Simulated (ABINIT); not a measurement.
ZrO2:

```
Zr O
1.0
     0.00000    2.54507    2.54507
     2.54507    0.00000    2.54507
     2.54507    2.54507    0.00000
Zr O
1 2
Direct
  0.00000 0.00000 0.00000
  0.75000 0.75000 0.75000
  0.25000 0.25000 0.25000
```

Measurements of this composition are mostly on another form, of space group No. 14.

Base run:

| Property | Result |
| --- | --- |
| Program | ABINIT 10.8.3 (patched build) |
| Functional | LDA |
| Potentials or basis | PseudoDojo NC SR LDA v0.4.1 standard |
| Cutoff | 1143 eV |
| k mesh | 9 × 9 × 9 |
| Occupations | fermi-dirac, width 0.05 eV |
| Spin | no spin polarisation |

Its results: band gap on the k mesh 3.30 eV, indirect (least direct gap 3.80 eV); pressure -9.8 GPa.

Problem. After a change of settings the same cell gave: band gap on the k mesh 3.24 eV, indirect (least direct gap 3.65 eV); pressure -10.1 GPa. Which change was it?
A. potentials or basis from PseudoDojo NC SR LDA v0.4.1 standard to JTH PAW LDA v2.0; cutoff from 1143 eV to 626 eV; k mesh from 9 × 9 × 9 to 12 × 12 × 12
B. functional from LDA to PBE; potentials or basis from PseudoDojo NC SR LDA v0.4.1 standard to JTH PAW PBE v2.0; cutoff from 1143 eV to 626 eV
C. functional from LDA to PBEsol; potentials or basis from PseudoDojo NC SR LDA v0.4.1 standard to PseudoDojo NC SR PBEsol v0.4.1 standard
D. functional from LDA to PBE; potentials or basis from PseudoDojo NC SR LDA v0.4.1 standard to SG15 NC PBE v1.2

Solution. A.

Wall times with 3 atoms in the input: PBE single point, 26 s; LDA single point, 45 s; PBEsol band structure (2 runs), 80 s to 2.5 min each; PBE band structure, 2.3 min; LDA band structure, 3.1 min. They ran on one thread of Arm Neoverse V1. Launch command: `abinit run.abi > log 2>&1`. This isn't a like-for-like benchmark. The hosts were shared with other jobs, which can slow a run.
